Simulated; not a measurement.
## Equilibrium volume of Ga by functional

```
Ga
1.0
     1.38300   -4.02650    0.00000
     1.38300    4.02650    0.00000
    -0.11745    0.00000    3.32993
Ga
2
Direct
  0.86900 0.13100 0.25000
  0.13100 0.86900 0.75000
```

The cell is a measured one (Crystallography Open Database entry 9011089); the temperature and pressure of the measurement aren't taken into account, and nothing was relaxed.

All-electron LAPW, scalar-relativistic.

The runs use a Γ-centred 14×14×11 k mesh, Fermi–Dirac smearing of 0.05 eV, basis error target 0.5 meV/atom, no spin polarisation.

With PBE, a Birch–Murnaghan fit over five volumes gives V0 = 19.17 Å³/atom, B0 = 48.3 GPa and B0′ = 5.45. At the listed cell (18.54 Å³/atom) the functionals give these pressures:

```csv
functional,P (GPa)
PBE,1.77
LDA,-3.83
PBEsol,-1.83
r²SCAN,-1.31
```

Taking the stiffness at this cell, B = B0 + B0′P = 58.0 GPa, to hold for all functionals, estimate each one's zero-pressure volume for this shape.

Murnaghan's form from the cell, V0 = V (1 − B0′P/B)^(−1/B0′), gives LDA 17.53, PBEsol 18.01, r²SCAN 18.15 Å³/atom, against 19.17 for PBE; in length, LDA -2.9 %, PBEsol -2.1 %, r²SCAN -1.8 % from PBE. Each functional's own stiffness differs, by 20 to 30 % at times, and the shifts of volume are uncertain by as much.

A second r²SCAN run at V/V(cell) = 0.96 gives 1.18 GPa. Use both r²SCAN points to improve its estimate.

The mean modulus over that step is −ΔP/Δln V = 61 GPa. A Murnaghan curve with the same B0′ through both points has B0 = 62 GPa and V0 = 18.13 Å³/atom, which confirms the first estimate of 18.15.

Cost: 9 timed runs behind this (inputs of 2 atoms) took 2.5 to 2.9 min of wall time each (median 2.7 min), on one thread of Arm Neoverse V1 (where recorded). Some hosts were shared with other jobs. The program was a development build.
